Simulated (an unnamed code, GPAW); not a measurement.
# AuIn2: energy against volume and a worked fit

The structure is cubic, space group Fm-3m (No. 225). Conventional cell: a = 6.502 Å, b = 6.502 Å, c = 6.502 Å, α = 90.00°, β = 90.00°, γ = 90.00°. Au (site symmetry m-3m) is surrounded by 8 In at 2.82 Å. In (site symmetry -43m) has 4 Au at 2.82 Å as nearest neighbours.

The cell was scaled at fixed shape and fractions and run with GPAW, the program's PAW data sets (release 1.2.1) made for this functional, cutoff 600 eV; LDA, k mesh 7 × 7 × 7 on the cell of 3 atoms, fermi-dirac occupations of 0.05 eV, no spin polarisation, no spin-orbit coupling. Energies are those that the program minimises, any entropy of the smearing included. For a metal such a mesh isn't converged to the digits shown.

```tsv
V (Å³/atom)	energy over the lowest row (meV/atom)
21.5322	11.25
21.9903	3.05
22.4484	0.00
22.9065	1.21
23.3647	6.01
23.8228	?
24.2809	25.26
```

**Question.** Fit the third-order Birch-Murnaghan form, give V0, B0 and B′, and predict the energy left open.

**Answer.** With y = (V0/V)^(2/3), E = E0 + (9 V0 B0/16) [(y - 1)³ B′ + (y - 1)² (6 - 4y)]. Least squares through the rows shown give V0 = 22.5437 Å³/atom, E0 = -0.12 meV, B0 = 72.08 GPa (1 eV/Å³ = 160.218 GPa) and B′ = 5.92, with a largest miss of 0.07 meV, so B0 and B′ are loose. At V = 23.8228 the form with these constants gives 14.25 meV; the run gave 14.13 meV an atom. Other set-ups at this level, from all their volumes (Å³/atom, GPa): unnamed code, all-electron LAPW, scalar-relativistic: V0 22.650, B0 70.25.

Wall-clock times with 3 atoms in the input: LDA equation of state in the unnamed code, 50 s on 2 threads, on Arm Neoverse V2. The times give a sense of scale. The hosts were shared, so the times are rough. The unnamed code was a development build.
